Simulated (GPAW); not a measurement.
Crystal: SnSe2.

```xyz
3
Lattice="3.8110 0.0000 0.0000 -1.9055 3.3004 0.0000 0.0000 0.0000 6.1360" Properties=species:S:1:pos:R:3 pbc="T T T"
Sn    0.0000    0.0000    0.0000
Se    1.9055    1.1001    4.6081
Se    0.0000    2.2003    1.5279
```

| Property | Result |
| --- | --- |
| Program | GPAW 26.7.0 |
| Task | relaxation of cell and atoms |
| Functional | revPBE |
| Potentials or basis | the program's PAW data sets (release 1.2.1) made for this functional |
| Cutoff | 600 eV |
| Basis | pw |
| k mesh | 6 × 6 × 3 |
| Occupations | fermi-dirac, width 0.05 eV |
| Spin | no spin polarisation |

At the start: pressure 6.7 GPa; volume 25.73 Å³/atom.

Question: How do energy, volume and symmetry change on relaxing?

Answer: Over 17 steps the energy falls by 83.1 meV/atom and the volume is 37.86 Å³/atom (+47.2 %); space group P-3m1 (No. 164, to 0.05 Å).

Step by step:
```tsv
step	energy change (eV)	largest force (eV/Å)	pressure (GPa)	volume (Å³)
1	0.0000	0.7658	6.73	77.18
2	-0.0584	0.4886	5.06	78.38
3	-0.1342	0.1779	1.10	81.97
4	-0.1378	0.2417	0.62	82.63
5	-0.1439	0.2921	0.02	83.81
6	-0.1527	0.2820	-0.52	85.51
7	-0.1624	0.1777	-0.71	87.34
8	-0.1683	0.0390	-0.46	88.27
9	-0.1717	0.0569	-0.12	88.47
10	-0.1764	0.1465	0.30	88.59
11	-0.1856	0.2395	0.85	89.10
12	-0.2013	0.2842	1.32	90.79
13	-0.2213	0.2004	1.26	94.41
14	-0.2379	0.0614	0.67	100.00
15	-0.2460	0.0214	0.22	106.14
16	-0.2485	0.0206	0.06	110.80
17	-0.2492	0.0068	0.00	113.59
```

Final structure:
```
CELL_PARAMETERS angstrom
3.90234 0.00000 0.00000
-1.95117 3.37953 0.00000
0.00000 0.00000 8.61296
ATOMIC_POSITIONS crystal
Sn 0.00000 0.00000 0.00000
Se 0.66667 0.33333 0.81521
Se 0.33333 0.66667 0.18479
```

Caveat: the real-space grid changes only in steps as the cell moves; the volume moved by over 15 % at a fixed basis, so the end points are rough; this functional lacks dispersion, which binds the layers, so the pressure and a relaxed spacing across them are unreliable, and here the layers came unbound; the volume moved by +47 % from the deposited cell, more than functionals usually miss.

Cost: the revPBE cell relaxation behind this (3 atoms in its input) took 5.7 min on one thread of AMD EPYC 7R43 (Zen 3). The host was shared with other jobs, which can slow a run.
